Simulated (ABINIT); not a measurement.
**Ga in ABINIT: the effect of target pressure**

Crystal: Ga.

```xyz
1
Lattice="-1.3844 1.3844 2.3112 1.3844 -1.3844 2.3112 1.3844 1.3844 -2.3112" Properties=species:S:1:pos:R:3 pbc="T T T"
Ga    0.0000    0.0000    0.0000
```

This isn't the form of Ga at room conditions, which is orthorhombic.

Alike in all runs:

```yaml
Program: ABINIT 10.8.3 (patched build)
Task: relaxation of cell and atoms
Functional: PBE
Potentials_or_basis: JTH PAW PBE v2.0
Cutoff: 463 eV
k_mesh: 13 × 13 × 13
Occupations: fermi-dirac, width 0.05 eV
Spin: no spin polarisation
```

Each run relaxes the cell or the atoms first.

**Question.** One run gave: relaxed volume 17.33 Å³/atom. Which target pressure did it use?
A. 0 GPa
B. 5 GPa
C. 20 GPa
D. 10 GPa
E. 30 GPa

**Answer.** B.

| target pressure | relaxed volume (Å³/atom) |
| --- | --- |
| 0 GPa | 18.95 |
| 5 GPa | 17.33 |
| 10 GPa | 16.30 |
| 20 GPa | 14.95 |
| 30 GPa | 14.02 |

Caveats: the volume moved by over 15 % (some runs).

Timing: 5 timed runs behind this (PBE cell relaxation) took 3.8 to 8.3 min of wall time each (median 3.9 min), on one thread of Arm Neoverse V1. Launch command: `abinit run.abi > log 2>&1`. The hosts were shared with other jobs, which can slow a run.
